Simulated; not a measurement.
# F interstitial in YbAl4Mo2, calculated

Computed with a plane-wave PAW code (scalar-relativistic, PAW set soft_2): PBE, no spin polarisation, 420 eV cutoff, k-mesh 3×3×3.

The relaxed host crystal (no gap at this level of theory):

```xyz
7
Lattice="-3.3726 3.3726 2.6621 3.3726 -3.3726 2.6621 3.3726 3.3726 -2.6621" Properties=species:S:1:pos:R:3 pbc="T T T"
Al    2.0552    2.0552    0.0000
Al   -1.3174    1.3174    2.6621
Al    1.3174   -1.3174    2.6621
Al    1.3174    1.3174    2.6621
Mo    3.3726    0.0000    1.3310
Mo    0.0000    3.3726    1.3310
Yb    0.0000    0.0000    0.0000
```

Supercell of 28 atoms, rows of the matrix [[0,-1,1],[1,0,-1],[1,2,1]] times the cell vectors; F interstitial at (0.000, 0.292, 0.292) in fractions of the cell above. Atoms are relaxed at the host's cell, from a start shaken by 0.05 Å near the defect.

Distances from the added F (Å), by shell of the perfect crystal:

```
shell  perfect crystal    relaxed, charge 0
 2 Mo             1.94                 2.22
 1 Yb             1.97                 2.18
 2 Al             2.06  2.25 (1.88 to 2.63)
 4 Al             3.04  3.08 (2.93 to 3.23)
```

| charge | gap of the cell on the mesh (eV) |
| --- | --- |
| 0 | 0.00 |

Formation energy of the neutral defect: -1.12 eV, taking atoms from and to the elements' standard states (no corrections for gases), so it belongs to those chemical potentials alone.

A negative value doesn't mean that the atoms enter by themselves: with the elements as reservoirs, compounds of them would form first.

Relaxed cell at charge 0:

```
YbAl4Mo2 F_i charge 0
1.0
     0.0000    6.7451   -5.3242
    -6.7451    0.0000    5.3242
     6.7451    0.0000    5.3242
Al Mo Yb F
16 8 4 1
Direct
  0.3364 0.0136 0.3218
  0.8004 0.7442 0.5537
  0.2941 0.4950 0.7981
  0.8004 0.2457 0.0551
  0.1931 0.4401 0.2503
  0.7115 0.2075 0.5030
  0.1930 0.9417 0.7519
  0.6726 0.6792 0.9924
  0.8024 0.0533 0.2499
  0.3002 0.8006 0.4986
  0.8024 0.5515 0.7481
  0.3090 0.3083 0.9996
  0.1966 0.2561 0.4524
  0.6804 0.9996 0.6798
  0.1966 0.7431 0.9394
  0.6932 0.4955 0.1967
  0.9926 0.8674 0.3878
  0.5013 0.6257 0.6252
  0.9974 0.3736 0.8779
  0.4971 0.1199 0.1234
  0.4971 0.3728 0.3762
  0.9974 0.1185 0.6227
  0.5014 0.8751 0.8746
  0.9926 0.6038 0.1241
  0.4965 0.2459 0.7469
  0.9856 0.0121 0.9726
  0.4966 0.7486 0.2496
  0.0012 0.5035 0.4966
  0.0600 0.8922 0.1668
```

Caveats: 4f shell without a U, which puts 4f levels too near the Fermi level; small supercell, so energies and levels can be off by tenths of an eV; one random start near the defect, so other minima are possible.

Wall times, where recorded: PBE single point (28 atoms), 8 s; PBE cell relaxation (7 atoms), 15 s; PBE relaxation (29 atoms), 5.5 min. They ran on 8 threads of Arm Neoverse V1. Launch command: `dft run input.yaml --threads 8 --pin off --max-ram 14336MiB --backend cpu --events-out ev --progress --plain --runs-dir out`. The times give a sense of scale, and aren't a controlled comparison. The machines were shared with other jobs. The program was a development build.
